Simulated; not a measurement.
Start of a relaxation of Ti2AlC:

```cif
data_structure
_symmetry_space_group_name_H-M 'Amm2'
_symmetry_Int_Tables_number 38
_cell_length_a 4.2275
_cell_length_b 7.2074
_cell_length_c 4.4546
_cell_angle_alpha 90.000
_cell_angle_beta 90.000
_cell_angle_gamma 90.000
_cell_volume 135.73
loop_
_atom_site_label
_atom_site_type_symbol
_atom_site_symmetry_multiplicity
_atom_site_Wyckoff_symbol
_atom_site_fract_x
_atom_site_fract_y
_atom_site_fract_z
_atom_site_occupancy
Ti1 Ti 4 e 0.50000 0.31107 0.63816 1
Al1 Al 2 b 0.50000 0.00000 0.41528 1
C1 C 2 b 0.50000 0.00000 0.86497 1
```

The calculation used DFT PBE, scalar-relativistic, plane waves, PAW. Cutoff 420 eV, Gaussian smearing, Γ-centred meshes. Cell and atoms relax first on a coarse mesh and then on a finer one. In between, the cell is made exact in the group found at 0.06 Å. In metals the finer mesh still leaves noise of several meV/atom or more. The steps can't lower the symmetry of their start. No spin polarisation in the relaxation; trial moments died out in a coarse test.

A guess keeps its type if space group and coordination stay and the shape of the cell changes little (axis ratios within about 15 %, angles within 6°); the volume may change.

Problem. Does this structure survive the relaxation?

Solution. It doesn't keep its type. The symmetry stays Amm2 (No. 38). The volume per atom shrinks by 10.6 %, from 17.0 to 15.2 Å³. The shortest distance goes from 1.83 Å (Ti–C) to 1.97 Å (Al–C). Counting neighbours within 15 % of an atom's shortest distance, the start has Al 3, C 3, Ti 2 and the end Al 1, C 3, Ti 1. In detail, at the end Ti is surrounded by 1 C at 2.10 Å, 2 Al at 2.58–2.61 Å, 5 Ti at 2.72–3.02 Å and 1 C at 2.83 Å; around Al lie 1 C at 1.97 Å, 4 Ti at 2.58–2.61 Å and 2 Al at 2.72 Å; around C lie 1 Al at 1.97 Å and 2 Ti at 2.10 Å.

```xyz
4
Lattice="2.7195 0.0000 0.0000 0.0000 3.9634 2.8153 0.0000 -3.9634 2.8153" Properties=species:S:1:pos:R:3 pbc="T T T"
Ti    1.3597    2.5237    3.4467
Ti    1.3597   -2.5237    3.4467
Al    1.3597    0.0000    2.7664
C     1.3597    0.0000    4.7353
```

The last run used a 16×10×10 mesh (in the run's order of axes) for its 4-atom cell and Gaussian smearing of 0.10 eV. Symmetry constrained the relaxation, so the result can be a saddle point. Another cell of Ti2AlC relaxed alike, in P6_3/mmc (a Materials Project cell), lies 1.27 eV/atom lower, so this cell isn't the stable form at this level.

Wall-clock times, where recorded: PBE single point (2 runs, 4 atoms), 11 to 41 s each; PBE cell relaxation (4 runs, 4 to 8 atoms), 32 s to 10 min each. They ran on one thread of Intel Xeon at 2.5 GHz (Skylake/Cascade Lake). Launch command: `dft run input.yaml --threads 1 --pin off --max-ram 2560MiB --backend cpu --events-out ev --progress --plain --runs-dir out`. Each time covers all that its run computed. The hosts were shared with other jobs. The program was a development build.
